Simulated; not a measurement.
# LuBi₂BrO₄: reading a single point

```
CELL_PARAMETERS angstrom
3.81128 0.00000 0.00000
0.00000 3.81128 0.00000
0.00000 0.00000 9.04989
ATOMIC_POSITIONS crystal
Lu 0.00000 0.00000 0.00000
Bi 0.50000 0.50000 0.72930
Bi 0.50000 0.50000 0.27070
O 0.50000 0.00000 0.85400
O 0.00000 0.50000 0.85400
O 0.50000 0.00000 0.14600
O 0.00000 0.50000 0.14600
Br 0.00000 0.00000 0.50000
```

Level: PBE, no spin polarisation; 420 eV; 7×7×3 Γ-centred mesh; fermi-dirac occupations (width 0.1 eV); the program, fixed geometry.

Q: Is the cell too large or too small?

A: The pressure is 7.1 GPa (compression positive), so with the atoms held at these fractions the cell would first expand.

Q: What do density and ELF say about some of the short contacts?

A: Bi–O at 2.21 Å: least valence density 0.57 e/Å³ and ELF 0.25 there. Lu–O at 2.32 Å: least valence density 0.39 e/Å³ and ELF 0.14 there. Br–Bi at 3.40 Å: least valence density 0.11 e/Å³ and ELF 0.12 there, a closed-shell (ionic or weak) contact. These are pseudo-fields; inside the PAW spheres they differ from the all-electron ones.

Q: What is the formation energy?

A: -1.92 eV an atom against the elements' usual phases (free molecules for gases, crystals otherwise, with no correction for O₂ or N₂), so it is bound against them; other compounds may still compete. Relaxing would lower it.

Q: Give the Bader charges.

A: Bader charges in e: Lu +2.20, Bi +1.77, Br -0.69, O -1.26. In the mean Lu gives up most and O takes most.

Q: What is the band gap?

A: The gap is 1.42 eV, indirect (the least direct gap found is 1.69 eV).

Q: Where is the largest force?

A: The largest is on Bi2 (and as large on other atoms): 0.45 eV/Å, components (0.00, 0.00, -0.45). It makes 121° with the line to a nearest neighbour, O4 at 2.21 Å.

Q: Which orbitals make up the band edges?

A: Within 0.7 eV of the edges, the states project mainly on O p (66 %) below the gap and on Bi p (68 %) above it.

Origin: a database entry at a rescaled volume. Caveats: no spin-orbit coupling, which can shift this gap by tenths of an eV.

The run behind this (8 atoms in its input) took 69 s of wall time on one thread (processor not recorded). The program was a development build.
